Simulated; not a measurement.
# TiAl: the effect of target pressure

TiAl:

```
Ti Al
1.0
     3.17906    0.00000    0.00000
     0.00000    3.17906    0.00000
     0.00000    0.00000    3.17906
Ti Al
1 1
Direct
  0.00000 0.00000 0.00000
  0.50000 0.50000 0.50000
```

The cell comes from a database or a generator and needn't be the stable form of this composition.

Alike in all runs:

| Property | Result |
| --- | --- |
| Program | unnamed code |
| Task | relaxation of cell and atoms |
| Functional | PBEsol |
| Potentials or basis | built-in PAW |
| Cutoff | 420 eV (not typed: the program's choice for these potentials) |
| k mesh | 8 × 8 × 8 |
| Occupations | fermi-dirac, width 0.05 eV |
| Spin | no spin polarisation |

Each run relaxes the cell or the atoms first.

Problem. One run gave: relaxed volume 15.48 Å³/atom. Which target pressure did it use?
A. 30 GPa
B. 2 GPa
C. 0 GPa
D. 20 GPa
E. 5 GPa

Solution. B.

```csv
target pressure,relaxed volume (Å³/atom)
0 GPa,15.74
2 GPa,15.48
5 GPa,15.13
10 GPa,14.62
20 GPa,13.80
30 GPa,13.16
```

Caveats: the plane-wave basis is chosen anew once the cell has moved, so the energies of steps on either side of that aren't comparable; the PAW data sets come from PBE, with cores solved anew for the run's functional, which leaves a small shift of forces and pressure; the volume moved by over 15 % (some runs).

Run times: 6 timed runs behind this (PBEsol cell relaxation; inputs of 2 atoms) took 1.4 to 1.9 s of wall time each (median 1.7 s), on 2 threads of Intel Xeon 6975P-C (Granite Rapids). Launch command: `dft run input.yaml --threads 2 --pin off --max-ram 5632MiB --backend cpu --events-out ev --progress --plain --runs-dir out`. The hosts were shared, and the program was a development build.
